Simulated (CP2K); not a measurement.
# NaTiO2 in CP2K: the effect of functional

NaTiO2:

```
Ti Na O
1.0
     5.67240    0.00000    0.00000
     4.87210    2.90496    0.00000
     4.87210    1.34224    2.57627
Ti Na O
1 1 2
Direct
  0.50000 0.50000 0.50000
  0.00000 0.00000 0.00000
  0.23620 0.23620 0.23620
  0.76380 0.76380 0.76380
```

The cell comes from a database or a generator and needn't be the stable form of this composition.

Alike in all runs:

```yaml
Program: CP2K 2026.2
Potentials_or_basis: POTENTIAL_UZH Ti GTH-PBE-q12, Na GTH-PBE-q9, O GTH-PBE-q6; TZVP-MOLOPT-PBE-GTH basis
Density_cutoff: 19048 eV
k_mesh: 10 × 10 × 10
Occupations: fermi-dirac, width 0.05 eV
Spin: no spin polarisation
```

One run gave: pressure -1.4 GPa; largest force 0.10 eV/Å. Which functional did it use?
A. PBE
B. r2SCAN
C. LDA
D. PBEsol
E. HLE16

B.

| functional | pressure (GPa) | largest force (eV/Å) |
| --- | --- | --- |
| PBE | 3.0 | 0.25 |
| LDA | -7.1 | 0.05 |
| PBEsol | -2.3 | 0.05 |
| PW91 | 2.5 | 0.21 |
| HLE16 | -19.3 | 1.53 |
| vdW-DF2 | 9.0 | 0.59 |
| r2SCAN | -1.4 | 0.10 |

Caveats: the basis of atomic orbitals isn't converged, which shifts pressures, moduli and gaps; an odd number of electrons without spin polarisation forces a metal; a magnetic or distorted state may lie lower; the potentials were made for another functional, which shifts forces and pressure (some runs); the potentials were made for a functional far from this one (some runs).

Wall times with 4 atoms in the input: LDA band structure, 6.4 min; PBE single point, 6.6 min; PBEsol band structure, 6.7 min; vdW-DF2 single point, 7 min; PW91 single point, 7.1 min; HLE16 single point, 10 min; r2SCAN band structure, 14 min. They ran on one thread of Arm Neoverse V1. This isn't a like-for-like benchmark. The hosts were shared with other jobs, which can slow a run.
